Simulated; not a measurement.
## Two runs on YZn

Structure from Materials Project entry mp-179 (possibly hypothetical), not relaxed further. The listed cell was then made from it by scaling, straining or moving an atom.

First run: DFT, r2SCAN, all-electron PAW with datasets made for the crystal, scalar-relativistic.

Command: `dft run input.yaml --threads 1 --pin off --max-ram 2048MiB --backend cpu --events-out ev --progress --plain --runs-dir out` The run took about 27 s on 1 thread of a shared machine.

```yaml
crystal:
  lattice:
    - [0.0, 2.93335713, 2.962987]
    - [2.93335713, 0.0, 2.962987]
    - [2.93335713, 2.93335713, 0.0]
  atoms:
    - { symbol: "Y", position: [0.0, 0.0, 0.0] }
    - { symbol: Zn, position: [0.5, 0.5, 0.5] }
kpoints:
  mp_grid: { grid: [11, 11, 11] }
scf:
  occupations: { method: fermi_dirac, width: 0.05 }
hamiltonian:
  xc: r2scan
  pseudopotentials: { kind: all_electron, datasets: crystal }
output:
  forces: true
  stress: true
  eigenvalues: true
  efg: { contact_densities: true }
```

Result: converged; pressure 0.32 GPa; 13 SCF iterations.

Spin polarisation is left out, and whether a magnetic state lies lower isn't shown here.

A second input differs as follows:

```diff
@@ -11,4 +11,5 @@
 scf:
   occupations: { method: fermi_dirac, width: 0.05 }
+  max_iter: 80
 hamiltonian:
   xc: r2scan
@@ -19,3 +20,4 @@
   eigenvalues: true
   efg: { contact_densities: true }
+ecutwfc: 60
```

What is wrong with it, and what does the program do?

The fault is a keyword of another program. The run refused before any iteration. The log ends:
```
  --> <input>:22:1
   |
20 |   eigenvalues: true
21 |   efg: { contact_densities: true }
22 | ecutwfc: 60
   | ^ unknown field `ecutwfc`, expected one of crystal, accuracy, basis, kpoints, hamiltonian, magnetization, projection, total_charge, correlation, batch, efield, external_charges, scf, relax, neb, saddle, md, ramp, phonons, dielectric, real_time, elastic, magnetic_configurations, gw, evaluate, workflow, output, checkpoint, execution
```
